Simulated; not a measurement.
Least gaps of 7 solids at two levels of theory, each on its r2SCAN cell, computed with an electronic-structure code; one solid is withheld. Hybrids mostly run on coarser meshes. The set is drawn from solids with one anion, without Pb, Bi, Tl or Hg, whose band edges agree at both levels. Calculated for a static, non-magnetic cell.

```tsv
solid	HSE06 (eV)	PBE0 (eV)	edges, HSE06
LaN (Fm-3m)	0.79	1.47	X
GaN (zincblende)	3.01	3.70	Γ
GaN (wurtzite)	3.20	3.89	Γ
AlN (wurtzite)	5.60	6.33	Γ
Si3N4 (P6_3/m)	5.77	6.54	Γ–A (0.34) → Γ
BN (wurtzite)	6.53	7.29	Γ → K
```

**Fit a straight line y = a x + b, with x the HSE06 gap and y the PBE0 gap.** n = 6, Σx = 24.900, Σy = 29.220, Σx² = 127.218, Σxy = 145.534. Then a = (nΣxy − ΣxΣy)/(nΣx² − (Σx)²) = 1.016 and b = (Σy − aΣx)/n = +0.653 eV. The standard error of a is 0.004, and the residuals are LaN +0.01, GaN -0.01, GaN -0.01, AlN -0.01, Si3N4 +0.02, BN 0.00 eV.

**YN (rocksalt) has an HSE06 gap of 1.09 eV. Predict its PBE0 gap.** 1.016 × 1.09 + (0.653) = 1.76 eV; the run gives 1.76 eV. The miss, 0.00 eV, is within the scatter of the fitted rows (largest residual 0.02 eV).

**Is the correction a rigid shift, or does it grow with the gap?** The slope, 1.016 ± 0.004, differs from one by more than twice its error, so the correction grows with the gap; a rigid shift would be +0.72 eV. The row-by-row corrections run from +0.68 to +0.77 eV.

Spin-orbit coupling is left out.

Where an edge lies off the special points, it is a point of the mesh or the k point where a search put PBE's edge or least direct gap, reused for the other functionals, whose own edges may lie a little apart.

The meshes of the hybrids are coarse, so their gaps aren't converged to the digits shown.

Cost: 38 timed runs behind this (inputs of 2 to 14 atoms) took 0.74 s to 1.7 min of wall time each (median 15 s), on 2 to 4 threads of various AMD EPYC, Arm Neoverse and Intel Xeon processors, plus one NVIDIA H100 GPU for 5 of the runs. The hosts were shared, so the times are rough. The program was a development build.
